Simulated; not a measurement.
NiI2:

```xyz
3
Lattice="1.9460 1.1235 6.5447 -1.9460 1.1235 6.5447 0.0000 -2.2470 6.5447" Properties=species:S:1:pos:R:3 pbc="T T T"
I     0.0000    0.0000   14.7255
I     0.0000    0.0000    4.9085
Ni    0.0000    0.0000    0.0000
```

Base run:

| Property | Result |
| --- | --- |
| Program | unnamed code |
| Functional | PBE |
| Potentials or basis | built-in PAW |
| Cutoff | 420 eV (not typed: the program's choice for these potentials) |
| k mesh | 7 × 7 × 7 |
| Occupations | fermi-dirac, width 0.05 eV |
| Spin | collinear spin, ferromagnetic start |
| Starting moments | [0.0, 0.0, 0.8] μB |
| Fixed moment | 0.8 μB |

Its results: pressure -2.0 GPa; site moments I +0.05; Ni +0.65 μB; largest force 0.809 eV/Å.

Question: The run is repeated on the same cell with these changes: fixed moment from 0.8 μB to 2 μB; moments at the start from [0.0, 0.0, 0.8] to [0.0, 0.0, 2.0]. What comes out?

Answer: Pressure -0.1 GPa; site moments I +0.23; Ni +1.29 μB; largest force 0.808 eV/Å.

Caveats: the total moment is fixed, so each spin has its own Fermi level; the thresholds are loose for stress.

Of two timed runs behind this (PBE single point; inputs of 3 atoms), the shorter needed 8.3 s of wall time and the longer 11 s, on 2 threads of Arm Neoverse V2. The hosts were shared with other jobs. The program was a development build.
